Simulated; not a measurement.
# F: which shells make which states

```xyz
4
Lattice="2.5563 -1.5840 0.0000 2.5563 1.5840 0.0000 -0.5621 0.0000 6.5977" Properties=species:S:1:pos:R:3 pbc="T T T"
F     3.5269    0.5061    3.9451
F     0.7426    0.5061    5.9514
F     1.0236   -0.5061    2.6526
F     3.8080   -0.5061    0.6463
```

Atoms are numbered in the order listed.

Conventional cell: a = 5.113 Å, b = 3.168 Å, c = 6.622 Å, α = 90.00°, β = 94.87°, γ = 90.00°. F (atom 1) is surrounded by 1 F at 1.41 Å.

Structure from Materials Project entry mp-561203 (possibly hypothetical), not relaxed further.

Computed with an electronic-structure code, DFT, r2SCAN, all-electron LAPW, scalar-relativistic.

The runs use a Γ-centred 10×10×4 k mesh, Fermi–Dirac smearing of 0.03 eV, basis error target 1 meV/atom, no spin polarisation.

Weights are projections on a minimal set of Löwdin-orthogonalised atomic shells, summed over atoms of an element; the rest lies outside that basis, and weights on diffuse cation s shells are inflated where empty shells are missing from it. Energies are in eV from the valence-band top.

Points: A (0.000, 0.000, 0.500), C2 (-0.653, -0.347, 0.000).

```json
{"state": "A, -6.14 eV (×2)", "character": "?"}
{"state": "A, -3.26 eV (×2)", "character": "F 2p 100 %"}
{"state": "A, -3.16 eV (×2)", "character": "F 2p 100 %"}
{"state": "A, -0.35 eV (×2)", "character": "F 2p 100 %"}
{"state": "A, -0.03 eV (×2)", "character": "F 2p 100 %"}
{"state": "C2, -6.30 eV", "character": "?"}
{"state": "C2, -5.92 eV", "character": "?"}
{"state": "C2, -4.32 eV", "character": "F 2p 100 %"}
{"state": "C2, -4.00 eV", "character": "?"}
{"state": "C2, -3.94 eV", "character": "F 2p 100 %"}
{"state": "C2, -3.83 eV", "character": "F 2p 100 %"}
{"state": "C2, -0.75 eV", "character": "F 2p 100 %"}
{"state": "C2, -0.53 eV", "character": "F 2p 100 %"}
{"state": "C2, -0.29 eV", "character": "F 2p 100 %"}
{"state": "C2, -0.18 eV", "character": "F 2p 100 %"}
```

(1) What belongs in the row "C2, -5.92 eV", column "character"?

(2) Give the missing entry: row "A, -6.14 eV (×2)", column "character".

(3) What belongs in the row "C2, -6.30 eV", column "character"?

(4) Fill in "character" for the row "C2, -4.00 eV".

Results:

(1) F 2p 92 %, F 2s 8 %.

(2) F 2p 91 %, F 2s 8 %.

(3) F 2p 93 %, F 2s 7 %.

(4) F 2p 99 %.

The run behind this (4 atoms in its input) took 1.9 min of wall time on one thread (processor not recorded). Launch command: `dft run input.yaml --threads 1 --pin off --max-ram 3072MiB --backend cpu --events-out ev --progress --plain --runs-dir out`. The program was a development build.
